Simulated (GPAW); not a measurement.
## AlAs: single point with PBE0

The system is AlAs.

```xyz
2
Lattice="0.0000 2.8304 2.8304 2.8304 0.0000 2.8304 2.8304 2.8304 0.0000" Properties=species:S:1:pos:R:3 pbc="T T T"
As    4.2456    4.2456    4.2456
Al    0.0000    0.0000    0.0000
```

- Program: GPAW 26.7.0
- Task: single point
- Functional: PBE0
- Potentials or basis: GPAW PAW data sets (gpaw-data 1.2.1)
- Cutoff: 450 eV
- Basis: pw
- k mesh: 4 × 4 × 4
- Occupations: fermi-dirac, width 0.05 eV
- Spin: no spin polarisation
- Maxiter: 60

```json
{
  "Band gap on the k mesh": "2.77 eV, indirect (least direct gap 3.64 eV)"
}
```

Levels at points of the mesh, in eV from the valence-band top:
| k point | band 1 | band 2 | band 3 | band 4 | band 5 |
| --- | --- | --- | --- | --- | --- |
| (0.00, 0.00, 0.00) | -13.11 | 0.00 | 0.00 | 0.00 | 3.64 |
| (0.50, 0.50, 0.00) | -10.88 | -6.03 | -2.41 | -2.41 | 2.77 |
| (0.50, 0.50, 0.50) | -11.51 | -6.19 | -0.91 | -0.91 | 3.63 |

It took 6.8 min on 1 thread of Arm Neoverse V2, on a shared host, peak memory 0.2 GiB.

Caveat: the k mesh is coarse (spacing up to 0.48 Å⁻¹), so the values aren't converged, least of all with exact exchange; exact exchange converges slowly with the k mesh, and this mesh is small. A k mesh can miss the band edges.
